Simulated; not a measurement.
SnSb: one input, then a changed one

The cell comes from COD entry 9013158, which wasn't checked; take it as a given geometry. It is an old determination, and later ones may differ. The listed cell was then made from it by scaling, straining or moving an atom.

First run: DFT, PBE, all-electron LAPW, scalar-relativistic.

Command: `dft run input.yaml --threads 1 --pin off --max-ram 2048MiB --backend cpu --events-out ev --progress --plain --runs-dir out` The run took 89 s on 1 thread of Arm Neoverse V2, on a shared host.

```yaml
crystal:
  lattice:
    - [2.1094551087, 1.2178944749, 3.500793304]
    - [-2.1094551087, 1.2178944749, 3.500793304]
    - [0.0, -2.4357889496, 3.500793304]
  atoms:
    - { symbol: Sn, position: [0.0, 0.0, 0.0] }
    - { symbol: Sb, position: [0.5, 0.5, 0.5] }
kpoints:
  mp_grid: { grid: [9, 9, 9] }
scf:
  occupations: { method: fermi_dirac, width: 0.05 }
hamiltonian:
  xc: pbe
  pseudopotentials: { kind: all_electron, lapw: { basis_error: 0.001 } }
output:
  forces: true
  stress: true
relax:
  f_tol: 0.005
  max_steps: 80
  cell: {}
```

Result: converged; relaxed volume 29.681 Å³/atom; 28 SCF iterations in all.

Spin–orbit coupling is left out, though it moves levels of the heavy atoms by tenths of an eV or more.

A second run of a changed input logged this at its end:

```
Error: invalid value for `scf.convergence.dr2_threshold`: must be finite and > 0; got -0.000001 eV
```

What was wrong with the input?

A threshold that can't be met, by this change (others could give a like log):
```diff
@@ -11,4 +11,6 @@
 scf:
   occupations: { method: fermi_dirac, width: 0.05 }
+  convergence: { dr2_threshold: -1.0e-06 }
+  max_iter: 50
 hamiltonian:
   xc: pbe
```
